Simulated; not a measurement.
**BiClO: computed properties**

Level of theory: DFT r2SCAN, scalar-relativistic, plane waves, PAW.

Settings: cutoff 500 eV, Γ-centred mesh 6×6×4 on the computed 6-atom cell, Gaussian smearing of 0.02 eV; no spin polarisation.

The structure is relaxed at this level of theory with its symmetry kept.

Symmetry: P4/nmm, No. 129, tetragonal system. The conventional cell has a = 3.894 Å, b = 3.894 Å, c = 7.579 Å, α = 90.00°, β = 90.00°, γ = 90.00°. Bi (site symmetry 4mm) is surrounded by 4 O at 2.32 Å. Around Cl (site symmetry 4mm) lie 4 Bi at 3.07 Å and 4 O at 3.26 Å. O (site symmetry -4m2) has 4 Bi at 2.32 Å as nearest neighbours.

```json
{
  "Volume per atom": "19.15 Å³",
  "Formation energy from the elements' standard states (uncorrected)": "-1.415 eV/atom",
  "Generalised Kohn–Sham band gap": "2.99 eV, indirect from (0.000, 0.417, -0.500) to Z",
  "Löwdin character of the top 1 eV of the valence band": "Cl 3p 61 %, O 2p 29 %",
  "Löwdin character of the lowest 1 eV of the conduction band": "Bi 6p 74 %, O 2s 10 %",
  "Electron masses at the edge by Cartesian direction of the standard setting (m_e; degenerate bands sorted by energy; no spin-orbit coupling)": "x: 0.29; y: 0.29; z: 0.71",
  "Hole masses at the edge by Cartesian direction of the standard setting (m_e; degenerate bands sorted by energy; no spin-orbit coupling)": "x: 0.61; y: 0.91; z: 5.2",
  "Electronic dielectric constant xx, yy, zz of the standard setting (independent particles)": "6.0, 6.0, 5.1",
  "Bader charges (e)": "Bi (2 in the cell) 1.94, Cl (2 in the cell) -0.70, O (2 in the cell) -1.24"
}
```

Spin-orbit coupling is left out, which matters for the bands of heavy elements.

Cost: 12 runs of about 36 core-minutes in all, on Intel Xeon Processor @ 2.50GHz (Skylake/Cascade Lake) (shared hosts).